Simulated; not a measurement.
# TiAl$_{3}$ (Pm-3m), ideal shear of a crystal plane

The calculation used an electronic-structure code, DFT PBEsol, scalar-relativistic, plane waves, PAW. Cutoff 420 eV, Γ-centred 12×12×4 k-points, Gaussian smearing of 0.15 eV. No spin polarisation. Energies are free energies at this smearing, counted from the undisturbed cell; pressure is positive in compression.

The starting cell (relaxed at this level; this form isn't the usual structure):

```yaml
crystal:
  lattice:
    - [0.00000, -3.94834, 0.00000]
    - [0.00000, 0.00000, -3.94834]
    - [11.84503, 0.00000, 0.00000]
  atoms:
    - { symbol: Ti, position: [0.00000, 0.00000, 0.08333] }
    - { symbol: Ti, position: [0.00000, 0.00000, 0.41667] }
    - { symbol: Ti, position: [0.00000, 0.00000, 0.75000] }
    - { symbol: Al, position: [0.50000, 0.00000, 0.91667] }
    - { symbol: Al, position: [0.50000, 0.00000, 0.25000] }
    - { symbol: Al, position: [0.50000, 0.00000, 0.58333] }
    - { symbol: Al, position: [0.00000, 0.50000, 0.91667] }
    - { symbol: Al, position: [0.00000, 0.50000, 0.25000] }
    - { symbol: Al, position: [0.00000, 0.50000, 0.58333] }
    - { symbol: Al, position: [0.50000, 0.50000, 0.75000] }
    - { symbol: Al, position: [0.50000, 0.50000, 0.08333] }
    - { symbol: Al, position: [0.50000, 0.50000, 0.41667] }
```

The cut lies on the cell's a–b face, a (1 0 0) plane (indices in the standard cell, whose axes needn't be the Cartesian ones shown) of area 15.59 Å², between layers 1.97 Å apart. Vector c is tilted by f times 1·a − 1·b (length 5.584 Å) with the atoms' Cartesian places fixed: one unrelaxed fault a cell. The traction is dγ/du, the slope of γ against the slip u in Å. Some rows repeat others by symmetry and weren't run.

```csv
f,γ (mJ/m²),traction (GPa)
0.0000,0,0.0
0.0833,431,17.1
0.1667,1347,18.9
0.2500,1865,0.8
0.3333,1403,-18.2
0.5000,57,0.0
0.6667,1403,18.2
0.8333,1347,-18.9
```

**Question.** Read off the first barrier and the stress needed to climb it, and compare with Frenkel's sinusoid.

**Answer.** The first sampled maximum lies at f = 0.250, a slip of 1.40 Å, with γ ≈ 1865 mJ/m², which stands in for the unstable fault energy γ_us, and the steepest sampled slope before it is 18.9 GPa. A sinusoid γ = γ_us sin²(πu/λ) with its maximum there has λ = 2.79 Å and a largest slope πγ_us/λ = 21.0 GPa (1 mJ/m² per Å = 0.01 GPa).

**Question.** Is there a metastable fault on this line?

**Answer.** The samples dip to a local minimum of 57 mJ/m² at f = 0.500. If it survives relaxation and slip across the line, it is a planar fault that lets a dislocation split into partials, more widely the lower its energy (an antiphase boundary, where the slip puts unlike atoms in each other's places).

The cut is rigid; relaxing the faces lowers these energies and usually the stresses.

In a metal these slopes depend on the k mesh and the smearing.